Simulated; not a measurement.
Input, command and steps of a relaxation.

```yaml
crystal:
  lattice:
    - [3.84336532, 0.0, 0.0]
    - [0.0, 3.84336532, 0.0]
    - [0.0, 0.0, 3.84336532]
  atoms:
    - { symbol: Ca, position: [0.0, 0.0, 0.0] }
    - { symbol: In, position: [0.5, 0.5, 0.5] }
basis:
  ecutwfc: 420
kpoints:
  mp_grid: { grid: [12, 12, 12] }
hamiltonian:
  xc: pbe
scf:
  occupations: { method: gaussian, width: 0.1 }
output:
  forces: true
  stress: true
  eigenvalues: true
relax:
  adjacent_minimum: "off"
  f_tol: 0.005
  max_steps: 80
  cell: { stress_tol: 0.05 }
```

```bash
dft run input.yaml --threads 2 --pin off --max-ram 5120MiB --backend cpu --events-out ev --progress --plain --runs-dir out
```

These are results of DFT PBE, scalar-relativistic, plane waves, PAW, not measurements.

Of 4 frames 3 are shown, positions in Å and forces in eV/Å; the SCF threshold varies from step to step. Steps run on the plane waves of an earlier cell, with a Pulay correction in the pressure. The basis is chosen afresh for the last frame, the zero of the energies, and at times for earlier ones too; energy and pressure step there, also at an unchanged geometry.

```xyz
2
Lattice="3.8434 0.0000 0.0000 0.0000 3.8434 0.0000 0.0000 0.0000 3.8434" Properties=species:S:1:pos:R:3:forces:R:3 pbc="T T T" step=1 free_energy_over_end_meV_per_atom=0.70 pressure_GPa=0.53
Ca    0.0000    0.0000    0.0000    0.0000    0.0000    0.0000
In    1.9217    1.9217    1.9217    0.0000    0.0000    0.0000
2
Lattice="3.8596 0.0000 0.0000 0.0000 3.8596 0.0000 0.0000 0.0000 3.8596" Properties=species:S:1:pos:R:3:forces:R:3 pbc="T T T" step=2 free_energy_over_end_meV_per_atom=0.07 pressure_GPa=0.08
Ca    0.0000    0.0000    0.0000    0.0000    0.0000    0.0000
In    1.9298    1.9298    1.9298    0.0000    0.0000    0.0000
2
Lattice="3.8625 0.0000 0.0000 0.0000 3.8625 0.0000 0.0000 0.0000 3.8625" Properties=species:S:1:pos:R:3:forces:R:3 pbc="T T T" step=4 free_energy_over_end_meV_per_atom=0.00 pressure_GPa=0.00
Ca    0.0000    0.0000    0.0000    0.0000    0.0000    0.0000
In    1.9312    1.9312    1.9312    0.0000    0.0000    0.0000
```

It took 11 s on 2 threads of Arm Neoverse V1, with other jobs on the host, peak memory 0.38 GiB.